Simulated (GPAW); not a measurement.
# TaCuN2: single point with PBEsol

The system is TaCuN2.

```
CELL_PARAMETERS angstrom
1.56800 0.90529 5.81267
-1.56800 0.90529 5.81267
0.00000 -1.81057 5.81267
ATOMIC_POSITIONS crystal
Ta 0.50000 0.50000 0.50000
Cu 0.00000 0.00000 0.00000
N 0.88100 0.88100 0.88100
N 0.11900 0.11900 0.11900
```

```
Program             : GPAW 26.7.0
Task                : single point
Functional          : PBEsol
Potentials or basis : PAW data sets generated in the run's folder for this functional
Cutoff              : 800 eV
Basis               : pw
k mesh              : 10 × 10 × 10
Occupations         : fermi-dirac, width 0.05 eV
Spin                : no spin polarisation
Ranks               : 4
Maxiter             : 150
```

* Pressure: 17.8 GPa
* Largest force: 6.393 eV/Å
* Band gap on the k mesh: 0.95 eV, indirect (least direct gap 1.38 eV)

Forces on the atoms (eV/Å):
```
Ta   0.000  0.000  0.000
Cu   0.000  0.000  0.000
N    0.000  0.000  6.393
N    0.000  0.000 -6.393
```

Stress tensor (GPa, compression positive):
```
25.07  0.00  0.00
 0.00 25.07  0.00
 0.00  0.00  3.28
```

Levels at points of the mesh, in eV from the valence-band top:
```tsv
k point	band 13	band 14	band 15	band 16	band 17	band 18	band 19	band 20	band 21	band 22
(0.00, 0.00, 0.00)	-1.90	-1.66	-1.66	-0.45	-0.45	1.38	1.62	1.62	4.45	7.82
(0.50, 0.00, 0.00)	-2.44	-1.40	-1.13	-1.09	-0.36	1.08	3.17	3.41	3.98	5.14
(0.50, 0.50, 0.00)	-1.89	-1.80	-1.60	-1.40	-0.89	2.16	2.65	2.87	3.43	5.69
(0.50, 0.50, 0.50)	-2.03	-1.89	-1.89	0.00	0.00	1.58	1.58	2.67	4.08	7.57
```

It took 2.3 min on 4 MPI ranks on Arm Neoverse V2, with other jobs on the host, peak memory 0.38 GiB a rank.

Caveat: with these Cu and Au data sets, volumes or pressures lay over 1.5 % or 2 GPa off other programs in two to four cells of ten; so large a pressure means that the cell lies far from this level's equilibrium, or that cutoff or potentials fall short; spin-orbit coupling is left out, which moves the levels of the heavy elements; forces of over 1 eV/Å show positions far from the minimum, so gaps and moduli don't describe the material at rest; the program warned that so skewed a cell can give wrong results. A k mesh can miss the band edges.
